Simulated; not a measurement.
# Ta2Be: a single-point run

Aim: a sound single-point run of Ta2Be. The structure is shown as the input types it.

Method: DFT, PBE, all-electron PAW with datasets made for the crystal, scalar-relativistic.

**1. The system as given**

Symmetry: I4/mcm, No. 140, tetragonal system. Conventional cell: a = 6.019 Å, b = 6.019 Å, c = 4.902 Å, α = 90.00°, β = 90.00°, γ = 90.00°. Around Ta (site symmetry m2m) lie 4 Be at 2.57 Å and 3 Ta at 2.73 to 2.89 Å. Be (site symmetry 422) has 2 Be at 2.45 Å and 8 Ta at 2.57 Å as nearest neighbours.

Coordinates:

```cif
data_structure
_symmetry_space_group_name_H-M 'I4/mcm'
_symmetry_Int_Tables_number 140
_cell_length_a 6.0189
_cell_length_b 6.0189
_cell_length_c 4.9023
_cell_angle_alpha 90.000
_cell_angle_beta 90.000
_cell_angle_gamma 90.000
_cell_volume 177.60
loop_
_atom_site_label
_atom_site_type_symbol
_atom_site_symmetry_multiplicity
_atom_site_Wyckoff_symbol
_atom_site_fract_x
_atom_site_fract_y
_atom_site_fract_z
_atom_site_occupancy
Ta1 Ta 8 h 0.16020 0.33980 0.00000 1
Be1 Be 4 a 0.00000 0.00000 0.75000 1
```

**2. Running it**

input.yaml

```yaml
crystal:
  lattice:
    - [-3.0094492606, 3.0094492606, 2.4511559022]
    - [3.0094492606, -3.0094492606, 2.4511559022]
    - [3.0094492606, 3.0094492606, -2.4511559022]
  atoms:
    - { symbol: Ta, position: [0.83979972, 0.66020028, 0.5] }
    - { symbol: Ta, position: [0.66020028, 0.16020028, 0.82040056] }
    - { symbol: Ta, position: [0.33979972, 0.83979972, 0.17959944] }
    - { symbol: Ta, position: [0.16020028, 0.33979972, 0.5] }
    - { symbol: Be, position: [0.25, 0.25, 0.0] }
    - { symbol: Be, position: [0.75, 0.75, 0.0] }
kpoints:
  mp_grid: { grid: [7, 7, 7] }
  band_path:
    path:
      - [0.0, 0.0, 0.0]
      - [0.0, 0.0, 0.5]
      - [-0.5, 0.5, 0.5]
      - [0.0, 0.0, 0.0]
      - [0.4158470792, 0.4158470792, -0.4158470792]
      - [-0.4158470792, 0.5841529208, 0.4158470792]
      - [-0.5, 0.5, 0.5]
      - [0.0, 0.0, 0.5]
      - [0.25, 0.25, 0.25]
    npoints: 8
scf:
  occupations: { method: fixed }
  max_iter: 50
hamiltonian:
  xc: pbe
  pseudopotentials: { kind: all_electron, datasets: crystal }
output:
  forces: true
  stress: true
  eigenvalues: true
  efg: { contact_densities: true }
```

Command:

```
dft run input.yaml --threads 2 --pin off --max-ram 6144MiB --backend cpu --events-out ev --progress --plain --runs-dir out
```

Q: Will this input give a usable result? If not, why, and what should change?

The run converged and reported no error, with warnings (band overlap at count, crystal datasets made, gradients without spin orbit). Convergence says nothing about whether the input makes sense.

The suspect setting: scf.occupations.method is fixed; scf.occupations.width is missing. The risk: fixed occupations where they can't hold. The run converged, but that does not make its result sound.

To check: set scf.occupations.method to fermi_dirac and scf.occupations.width to 0.05.

Timing: of two timed runs behind this (inputs of 6 atoms), the shorter took 1.7 min of wall time and the longer 1.9 min, on 2 threads of Arm Neoverse V1. The hosts were shared, and the program was a development build.
